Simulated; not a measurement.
All cells below were computed with PBEsol (plane-wave PAW, no spin polarisation, atoms fixed as given).

**Question.** Rank them by the largest positive Bader charge, smallest first.
A.
K2CuF4 (420 eV, 9×9×9 mesh on the cell that ran, as a rule the primitive one, fermi-dirac 0.1 eV)
```cif
data_structure
_symmetry_space_group_name_H-M 'I4/mmm'
_symmetry_Int_Tables_number 139
_cell_length_a 4.2046
_cell_length_b 4.2046
_cell_length_c 12.9067
_cell_angle_alpha 90.000
_cell_angle_beta 90.000
_cell_angle_gamma 90.000
_cell_volume 228.17
loop_
_atom_site_label
_atom_site_type_symbol
_atom_site_symmetry_multiplicity
_atom_site_Wyckoff_symbol
_atom_site_fract_x
_atom_site_fract_y
_atom_site_fract_z
_atom_site_occupancy
F1 F 4 c 0.50000 0.00000 0.00000 1
K1 K 4 e 0.50000 0.50000 0.85690 1
Cu1 Cu 2 a 0.00000 0.00000 0.00000 1
F2 F 4 e 0.50000 0.50000 0.65230 1
```
B.
Cs2Pd3Se4 (420 eV, 5×5×5 mesh on the cell that ran, as a rule the primitive one, fermi-dirac 0.1 eV)
```cif
data_structure
_symmetry_space_group_name_H-M 'C2/m'
_symmetry_Int_Tables_number 12
_cell_length_a 6.5386
_cell_length_b 14.6090
_cell_length_c 6.4237
_cell_angle_alpha 90.000
_cell_angle_beta 120.580
_cell_angle_gamma 90.000
_cell_volume 528.26
loop_
_atom_site_label
_atom_site_type_symbol
_atom_site_symmetry_multiplicity
_atom_site_Wyckoff_symbol
_atom_site_fract_x
_atom_site_fract_y
_atom_site_fract_z
_atom_site_occupancy
Se1 Se 8 j 0.82700 0.60700 0.66300 1
Cs1 Cs 4 g 0.00000 0.83700 0.00000 1
Pd1 Pd 2 b 0.50000 0.00000 0.00000 1
Pd2 Pd 2 d 0.50000 0.00000 0.50000 1
Pd3 Pd 2 c 0.00000 0.00000 0.50000 1
```
C.
CdTe (420 eV, 7×7×7 mesh on the cell that ran, as a rule the primitive one, methfessel-paxton 0.1948 eV)
Space group Fm-3m (No. 225). a = 6.303 Å, b = 6.303 Å, c = 6.303 Å, α = 90.00°, β = 90.00°, γ = 90.00°
| atom | site | symmetry | x | y | z |
| --- | --- | --- | --- | --- | --- |
| Te | 4b | m-3m | 0.5000 | 0.0000 | 0.0000 |
| Cd | 4a | m-3m | 0.0000 | 0.0000 | 0.0000 |

**Answer.** C (+0.53 e), B (+0.78 e), A (+1.25 e).

Origins: K2CuF4, a database entry at a rescaled volume; Cs2Pd3Se4, a known structure type with other elements, at an estimated volume; CdTe, a known structure type with other elements, at an estimated volume. Caveats for one or more cells: many states at the Fermi level without spin polarisation, so a magnetic state may lie lower; the Fermi level lies in a narrow band between gaps, which spin or distortion may split; wide smearing.

Cost: 3 timed runs behind this (inputs of 2 to 9 atoms) needed 12 s to 3.3 min of wall time each, on one thread (processor not recorded). The program was a development build.
